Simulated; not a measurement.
# IrO2: response to strain, part 2 of 2

IrO2 is deformed so: zz strain of +2 %. What stress and forces result, by LAPW, PAW and all-electron datasets made for the crystal?

DFT PBE; a database cell (COD). «Crystal datasets» are all-electron PAW datasets made for this crystal. The steps go on from the part before.

## Step 5: All-electron PAW on datasets made for the crystal

input.yaml reads:

```yaml
crystal:
  lattice:
    - [4.499, 0.0, 0.0]
    - [0.0, 4.499, 0.0]
    - [0.0, 0.0, 3.20892]
  atoms:
    - { symbol: Ir, position: [0.0, 0.0, 0.0] }
    - { symbol: Ir, position: [0.5, 0.5, 0.5] }
    - { symbol: O, position: [0.311, 0.311, 0.0] }
    - { symbol: O, position: [0.189, 0.811, 0.5] }
    - { symbol: O, position: [0.689, 0.689, 0.0] }
    - { symbol: O, position: [0.811, 0.189, 0.5] }
kpoints:
  mp_grid: { grid: [8, 8, 11] }
scf:
  occupations: { method: fermi_dirac, width: 0.05 }
hamiltonian:
  xc: pbe
  pseudopotentials: { kind: all_electron, datasets: crystal }
output:
  forces: true
  stress: true
  eigenvalues: true
  efg: { contact_densities: true }
```

Command:

```
$ dft run input.yaml --threads 2 --pin off --max-ram 6144MiB --backend cpu --events-out ev --progress --plain --runs-dir out
```

The log of the run:

```text
hamiltonian.pseudopotentials.datasets: crystal makes datasets for this crystal and solves the spheres of its atoms anew in each pass: cutoff 480.0 eV, the density's 1920.0 eV; for an error of 0.50 meV an atom under PBE, 3.0 meV for the cell; an energy difference from a run of another recipe may be off by several times the error for the cell, under r2SCAN by more, where some 0.1 meV an atom stays at smaller errors; O in spheres of 0.889 Å, 6 of its electrons in bands; Ir in spheres of 1.085 Å, 17 of its electrons in bands, 14 on its site; only band paths and densities of states list, in semicore columns, the levels of the semicore shells that are solved separately: 4f of Ir
band count auto-derived: 37 (N_el = 58.0; filled up to band 29; 35 by the electrons, moments and atoms)
Ir: output.efg is read without spin–orbit coupling, which moves field gradients at and beside such atoms by some per cent and up to a factor of two; PAW files take it under magnetization.noncollinear and magnetization.spin_orbit
Engine: dft
Pseudopotentials: kind: all_electron
Pseudopotential: Ir, paw, valence charge 31, recommended cutoff 480 eV (normal), Koelling and Harmon's equation, gaussian nucleus
Pseudopotential: O, paw, valence charge 6, recommended cutoff 480 eV (normal), Koelling and Harmon's equation, gaussian nucleus
Functional definition: PBE
  parameter kappa = 0.804
  parameter beta = 0.06672455060314922
  exchange = pbe_x(kappa = kappa, mu = beta*pi^2/3)
  correlation = pbe_c(beta = beta)
Crystal: 6 atoms, lattice volume = 64.952 Å³
Basis set: ecut = 480 eV, 1519 PW (Γ), exchange–correlation on 72×72×48 points (8 copies of the dense FFT grid, shifted against one another)
Bands: 37, of which v1, the nominal top of the filled ones, is band 29 counted from 1 (28 counted from 0)
Symmetry: 16 space group operations
Space group: P42/mnm (ITA 136), of the structure as read, at distance tolerance 4.0e-5 Å
k-points: 90 of 704
Non-local potential: Ir, projectors of the file, l = 0: 2, l = 1: 2, l = 2: 1
Non-local potential: O, projectors of the file, l = 0: 1, l = 1: 2
PAW form: soft (Blöchl's): semilocal exchange-correlation on the pseudo side does not see the compensation charge
PAW one-centre angular grid: Ir, 590 points (default); XC on its mesh's 1739 points in the sphere
PAW one-centre angular grid: O, 110 points (default); XC on its mesh's 1905 points in the sphere
Initial density: superposition of atomic densities (neutral atoms: chi_scale 0, normalization atom)
Initial wavefunctions: pseudopotential atomic-orbital guess
Functional: x = pbe(κ = 0.804, μ = 0.2195149727645171), c = pbe(β = 0.06672455060314922)
iter 1 solved again at ethr=5.89e-2 eV; its pass at ethr=1.00e-1 eV (dr2=3.42e1 eV) is discarded
SCF iter   1: F=—  HF=-978247.982544 eV  |F-HF|=—  |Δ(HF+E_count)|=         —  Δρ=2.32e-1  dr2=3.35e1  ethr=5.89e-2  ⟨swp⟩=2.1  Hψ=16513  notcnv=0
preconditioner: auto → Kerker (q_TF=auto, 2.677 Å⁻¹)  [metal: Δε(μ)=0.016 eV  Ē_g=13.455 eV  σ=0.050 eV  W_gap=0.08  n_scr=18 (ndim 8)  ℏωp=29.9 eV  f_vac=0.000  D(μ)=3.47/eV (n_scr^D=30)]
iter 2 solved again at ethr=2.38e-3 eV; its pass at ethr=5.77e-2 eV (dr2=1.38e0 eV) is discarded
SCF iter   2: F=—  HF=-978240.593015 eV  |F-HF|=—  |Δ(HF+E_count)|=    7.39e0  Δρ=6.50e-2  dr2=1.32e0  ethr=2.38e-3  ⟨swp⟩=3.4  Hψ=13893  notcnv=0  defer=12
SCF iter   3: F=—  HF=-978240.330965 eV  |F-HF|=—  |Δ(HF+E_count)|=   2.62e-1  Δρ=3.51e-2  dr2=2.43e-1  ethr=2.28e-3  ⟨swp⟩=3.3  Hψ=6879  notcnv=0  defer=7
SCF iter   4: F=—  HF=-978240.368950 eV  |F-HF|=—  |Δ(HF+E_count)|=   3.80e-2  Δρ=1.19e-2  dr2=3.11e-2  ethr=4.19e-4  ⟨swp⟩=4.0  Hψ=7155  notcnv=0  defer=35
SCF iter   5: F=—  HF=-978240.368891 eV  |F-HF|=—  |Δ(HF+E_count)|=   5.97e-5  Δρ=2.46e-3  dr2=4.79e-3  ethr=5.35e-5  ⟨swp⟩=3.6  Hψ=8256  notcnv=0  defer=10
SCF iter   6: F=—  HF=-978240.371170 eV  |F-HF|=—  |Δ(HF+E_count)|=   2.28e-3  Δρ=7.53e-4  dr2=2.77e-4  ethr=8.25e-6  ⟨swp⟩=2.5  Hψ=6083  notcnv=0  defer=2
SCF iter   7: F=—  HF=-978240.371243 eV  |F-HF|=—  |Δ(HF+E_count)|=   7.34e-5  Δρ=2.83e-4  dr2=5.65e-5  ethr=4.77e-7  ⟨swp⟩=3.0  Hψ=7694  notcnv=0  defer=1
SCF iter   8: F=—  HF=-978240.371278 eV  |F-HF|=—  |Δ(HF+E_count)|=   3.41e-5  Δρ=7.64e-5  dr2=5.06e-6  ethr=9.74e-8  ⟨swp⟩=3.0  Hψ=6408  notcnv=0  defer=1
SCF iter   9: F=—  HF=-978240.371281 eV  |F-HF|=—  |Δ(HF+E_count)|=   3.74e-6  Δρ=2.40e-5  dr2=4.77e-7  ethr=8.73e-9  ⟨swp⟩=3.0  Hψ=7167  notcnv=0  defer=1
SCF iter  10: F=-978240.371282 eV  HF=-978240.371282 eV  |F-HF|=1.91e-8  |Δ(HF+E_count)|=   5.63e-7  Δρ=7.07e-6  dr2=2.93e-8  ethr=8.23e-10  ⟨swp⟩=3.0  Hψ=7321  notcnv=0
SCF 1 converged in 10 iterations: F = -978240.371292 eV  dr2 = 2.93e-8
  Residual-converged pass: ⟨swp⟩=3.3  Hψ=7222  notcnv=0  max |occ|·‖R‖ = 6.6e-6 eV (tolerance 6.7e-6 eV)  dr2=2.93e-8  dr2_onsite=1.14e-8  max |Δocc| = 2.7e-9
SCF converged after 10 iterations
Free energy (F): -978240.371292 eV
Harris-Foulkes:  -978240.371292 eV  (|F-HF|=1.91e-8)
Internal energy: -978240.347395 eV  (E = F + TS)
E sigma→0 (E₀):  -978240.359343 eV
Entropy (-TS):   -0.023897 eV (-3.983 meV/atom)
Past the cutoff: the bands carry plane waves up to 1.75 times it, of which those up to 1.5 times it add -0.000302 eV an atom, each by itself; the spheres take 0.000132 eV an atom off the energy for waves past 1.75 times it
By the cutoff:   a pressure is off by up to 0.006 GPa (1.2 times the spheres' own share and the shells' term, over an atom's volume, and 0.004 GPa: a bound that held against runs at twice the plane waves)
Past the cutoffs: a stress includes 0.0035 GPa for waves and charges beyond them, in addition to the slope of what the spheres take
In the spheres:  the bands' charges fall short by 2.8e-7 e at most (sound up to 1e-3), those of shells solved beside the bands by 2.1e-8 e (sound up to 5e-4)
Fermi energy:    16.878486 eV
--- Per-component energies (eV) ---
  The terms above E_closure are by the made datasets' own strengths, without shells solved beside the bands.
--- Forces (eV/Å), atoms counted from 1 ---
  atom   1  Ir     0.00000000    -0.00000000     0.00000000
  atom   2  Ir    -0.00000000     0.00000000     0.00000000
  atom   3  O     -0.20741402    -0.20741402     0.00000000
  atom   4  O      0.20741402    -0.20741402     0.00000000
  atom   5  O      0.20741402     0.20741402     0.00000000
  atom   6  O     -0.20741402     0.20741402     0.00000000
  max |Σ_I F_I| component: 0.00e0 eV/Å
--- Stress (GPa, compression-positive) ---
        1.690337       0.000000       0.000000
        0.000000       1.690337       0.000000
        0.000000       0.000000      -1.535726
  P = ⅓ Tr σ = 0.6150 GPa (6.150 kbar)
  It holds what live shells' own plane waves past their cutoff add
--- PAW observables at the nuclei: V_zz in 10²¹ V/m², potentials from the cell's mean, atoms counted from 1 ---
  atom   1  Ir V_zz =   -11.507626   η = 0.4514   by run symmetry: allowed
            electrostatic potential = -15782.559962 V   contact ρ = 11159847.348293 e/Å³
  atom   2  Ir V_zz =   -11.507626   η = 0.4514   by run symmetry: allowed
            electrostatic potential = -15782.559962 V   contact ρ = 11159847.348293 e/Å³
  atom   3  O  V_zz =    -9.699955   η = 0.1210   by run symmetry: allowed
            electrostatic potential = -629.356329 V   contact ρ = 2157.495180 e/Å³
  atom   4  O  V_zz =    -9.699955   η = 0.1210   by run symmetry: allowed
            electrostatic potential = -629.356329 V   contact ρ = 2157.495180 e/Å³
  atom   5  O  V_zz =    -9.699955   η = 0.1210   by run symmetry: allowed
            electrostatic potential = -629.356329 V   contact ρ = 2157.495180 e/Å³
  atom   6  O  V_zz =    -9.699955   η = 0.1210   by run symmetry: allowed
            electrostatic potential = -629.356329 V   contact ρ = 2157.495180 e/Å³
--- Band table (eV; the first three rows and the last of 90) ---
  k-point 0: bands = ["-76.4726", "-76.4711", "-33.4321", "-33.4321", "-33.3754", "-33.3604", "-33.1725", "-33.1725", "-4.2222", "-3.0592", "-1.9369", "-1.9369", "7.2141", "7.4546", "8.9697", "8.9697", "9.2003", "11.7097", "12.1194", "12.1194", "13.2752", "14.0213", "14.0213", "14.3922", "14.4829", "14.4829", "14.6019", "14.6130", "14.8362", "17.6243", "18.0789", "21.0176", "21.0610"]
  k-point 1: bands = ["-76.4724", "-76.4709", "-33.4315", "-33.4315", "-33.3826", "-33.3682", "-33.1716", "-33.1716", "-4.1450", "-3.0160", "-1.9819", "-1.9819", "7.3220", "7.5342", "9.0409", "9.0409", "9.2829", "11.3983", "12.1782", "12.1782", "12.7788", "13.4877", "13.4877", "14.4496", "14.6720", "14.7099", "14.9103", "15.0341", "15.0341", "17.8184", "17.9961", "20.8191", "20.8191"]
  k-point 2: bands = ["-76.4718", "-76.4706", "-33.4300", "-33.4300", "-33.4018", "-33.3892", "-33.1690", "-33.1690", "-3.9278", "-2.9053", "-2.1002", "-2.1002", "7.6333", "7.7559", "9.2361", "9.2361", "9.5279", "10.7049", "11.9192", "12.3001", "12.3001", "12.8748", "12.8748", "14.0193", "14.8492", "14.9817", "15.0845", "15.7275", "15.7275", "17.7580", "18.3019", "20.2828", "20.2828"]
  k-point 89: bands = ["-76.4697", "-76.4697", "-33.4598", "-33.4598", "-33.4254", "-33.4254", "-33.1611", "-33.1611", "-2.7276", "-2.7276", "-2.5660", "-2.5660", "8.6885", "8.6885", "9.1614", "9.1614", "9.6147", "9.6147", "11.4457", "11.4457", "12.6564", "12.6564", "13.6200", "13.6200", "14.9879", "14.9879", "15.7025", "15.7025", "16.4333", "16.4333", "18.9828", "18.9828", "20.0220"]
```

Wall time 42 s (2 threads of INTEL XEON PLATINUM 8581C at 2.30GHz (Emerald Rapids), shared host); peak memory 3.1 GiB.

This run gives: pressure 0.61 GPa; no gap; largest force 0.293 eV/Å; Vzz Ir1 -11.51 (η = 0.45), O3 -9.70 (η = 0.12) (10²¹ V/m²).

## Step 6: Stress and forces compared

Stress (GPa, compression positive):

| method | xx | yy | zz | yz | xz | xy |
| --- | --- | --- | --- | --- | --- | --- |
| LAPW | 1.69 | 1.69 | -1.54 | 0.00 | 0.00 | 0.00 |
| PAW | 1.58 | 1.58 | -1.71 | 0.00 | 0.00 | 0.00 |
| crystal datasets | 1.69 | 1.69 | -1.54 | 0.00 | 0.00 | 0.00 |

Forces (eV/Å):

| atom | LAPW x | LAPW y | LAPW z | PAW x | PAW y | PAW z | crystal datasets x | crystal datasets y | crystal datasets z |
| --- | --- | --- | --- | --- | --- | --- | --- | --- | --- |
| Ir1 | 0.000 | 0.000 | 0.000 | 0.000 | 0.000 | 0.000 | 0.000 | 0.000 | 0.000 |
| Ir2 | 0.000 | 0.000 | 0.000 | 0.000 | 0.000 | 0.000 | 0.000 | 0.000 | 0.000 |
| O3 | -0.207 | -0.207 | 0.000 | -0.205 | -0.205 | 0.000 | -0.207 | -0.207 | 0.000 |
| O4 | 0.207 | -0.207 | 0.000 | 0.205 | -0.205 | 0.000 | 0.207 | -0.207 | 0.000 |
| O5 | 0.207 | 0.207 | 0.000 | 0.205 | 0.205 | 0.000 | 0.207 | 0.207 | 0.000 |
| O6 | -0.207 | 0.207 | 0.000 | -0.205 | 0.205 | 0.000 | -0.207 | 0.207 | 0.000 |

| method | pressure (GPa) | largest force (eV/Å) | Vzz Ir1 (10²¹ V/m²) | Vzz O3 (10²¹ V/m²) | SCF cycles, all passes |
| --- | --- | --- | --- | --- | --- |
| LAPW | 0.61 | 0.293 | – | – | 9 |
| PAW | 0.48 | 0.290 | -11.66 | -9.88 | 6 |
| crystal datasets | 0.61 | 0.293 | -11.51 | -9.70 | 10 |

## Step 7: Results

What follows sums up all 2 parts.

```
                                 quantity                                           value
                                 pressure  LAPW 0.61, PAW 0.48, crystal datasets 0.61 GPa
largest shear or deviatoric stress (LAPW)                                        2.15 GPa
```

The largest part of the stress beyond the pressure is 2.15 GPa in size, in the zz component; the atoms are carried along and not relaxed. No run of the undeformed cell stands beside it, so the pressure holds what the given cell had before the change. PAW: stress within 0.18 GPa of LAPW, forces within 3 meV/Å. Crystal datasets: stress within 0.01 GPa of LAPW, forces within 1 meV/Å. Spin-orbit coupling is left out, though the cell holds Ir; in elements this heavy it can shift bands and gaps by tenths of an eV.
